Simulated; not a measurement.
**NbN: changes ranked by their effect on the pressure**

```yaml
crystal:
  lattice:
    - [2.94000, 0.00000, 0.00000]
    - [-1.47000, 2.54611, 0.00000]
    - [0.00000, 0.00000, 2.79000]
  atoms:
    - { symbol: Nb, position: [0.00000, 0.00000, 0.50000] }
    - { symbol: N, position: [0.66667, 0.33333, 0.00000] }
```

Atoms are numbered in the order listed.

The geometry is COD entry 1539262, unchecked; take it as a test cell.

Computed with DFT, PBE, all-electron LAPW, scalar-relativistic.

Settings: a Γ-centred 16×16×15 k mesh, Fermi–Dirac smearing of 0.05 eV, basis error target 0.25 meV/atom, no spin polarisation.

In this reference run the pressure is 17.3 GPa (positive in compression). Each change below is made alone, on the same k mesh, with fractional coordinates held unless an atom is moved; x, y and z are the Cartesian axes.

**Question.** One change shifts the pressure by +2.8 GPa. Which?
A. functional r2scan
B. spin-orbit coupling on
C. no relativity
D. volume scaled by 0.98
E. functional pbesol
F. volume scaled by 1.02

**Answer.** C. The others give: volume scaled by 1.02, -7.3 GPa; functional pbesol, -9.2 GPa; volume scaled by 0.98, +8.1 GPa; functional r2scan, -2.1 GPa; spin-orbit coupling on, 0.0 GPa.

Run times: 7 timed runs behind this (inputs of 2 atoms) took 36 s to 3.3 min of wall time each (median 75 s), on one thread (processor not recorded). The program was a development build.
